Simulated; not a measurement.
Runs of the program on Ag2S. It takes space group Fm-3m (No. 225, cubic). Conventional cell: a = 6.248 Å, b = 6.248 Å, c = 6.248 Å, α = 90.00°, β = 90.00°, γ = 90.00°. Around Ag (site symmetry -43m) lie 4 S at 2.71 Å. Around S (site symmetry m-3m) lie 8 Ag at 2.71 Å. The cell is a database's computed one.

| task | level | spin | cell | k mesh | smearing | points for each segment of the path | gap on the mesh (eV) | pressure (GPa) | relaxed volume (Å³/atom) |
| --- | --- | --- | --- | --- | --- | --- | --- | --- | --- |
| relaxation of cell and atoms | PBE | off | relaxed | 7 × 7 × 7 | fermi-dirac 0.05 eV | - | none | 0.0 | 20.21 |
| band structure | LDA | SOC, no magnetisation | as given | 5 × 5 × 5 | fermi-dirac 0.05 eV | 14 | none | -8.0 | - |
| relaxation of cell and atoms | PBEsol | off | relaxed | 7 × 7 × 7 | fermi-dirac 0.05 eV | - | - | 0.0 | (a) |
| relaxation of cell and atoms | LDA | off | relaxed | 7 × 7 × 7 | fermi-dirac 0.05 eV | - | none | 0.0 | 18.12 |
| band structure | PBE | off | as given | 7 × 7 × 7 | fermi-dirac 0.05 eV | 14 | none | -0.3 | - |
| relaxation of cell and atoms | BLYP | off | relaxed | 7 × 7 × 7 | fermi-dirac 0.05 eV | - | - | 0.0 | 22.03 |
| phonons | PBEsol | off | as given | 5 × 5 × 5 | fermi-dirac 0.05 eV | - | none | - | - |
| relaxation of cell and atoms | revPBE | off | relaxed | 7 × 7 × 7 | fermi-dirac 0.05 eV | - | none | 0.0 | 20.96 |
| band structure | RPBE | off | as given | 7 × 7 × 7 | fermi-dirac 0.05 eV | 14 | none | 2.6 | - |
| single point | PBE | off | as given | 7 × 7 × 7 | gaussian 0.012 eV | - | none | -0.3 | - |
| band structure | LDA | off | as given | 7 × 7 × 7 | fermi-dirac 0.05 eV | 14 | none | (b) | - |
| band structure | BLYP | off | as given | 7 × 7 × 7 | fermi-dirac 0.05 eV | 14 | none | 4.9 | - |

Alike in all rows: potentials or basis built-in PAW; cutoff (eV) 420.

Fill in the values left out.

(a) 18.83; (b) -8.1.

Caveats: the PAW data sets come from PBE, with cores solved anew for the run's functional, which leaves a small shift of forces and pressure (some runs); the plane-wave basis is chosen anew once the cell has moved, so the energies of steps on either side of that aren't comparable (some runs); some modes are imaginary (some runs).

A k mesh can miss the band edges, and rows without SOC leave out spin-orbit coupling on Ag.

A gap of «none» marks a metal or a gap under the smearing width.

Run times: 12 timed runs behind this needed 0.34 to 22 s of wall time each (median 1.9 s), on 2 threads of AMD EPYC 9R45 (Zen 5) or Intel Xeon Platinum 8488C (Sapphire Rapids). Among them: PBE single point, 0.34 s; BLYP band structure, 1.1 s; BLYP cell relaxation, 1.4 s; PBE cell relaxation, 2.4 s; LDA cell relaxation, 2.7 s; LDA band structure with spin-orbit coupling, 22 s. Launch command: `dft run input.yaml --threads 2 --pin off --max-ram 5632MiB --backend cpu --events-out ev --progress --plain --runs-dir out`. The times give a sense of scale, and aren't a controlled comparison. The hosts were shared, so the times are rough. The program was a development build.
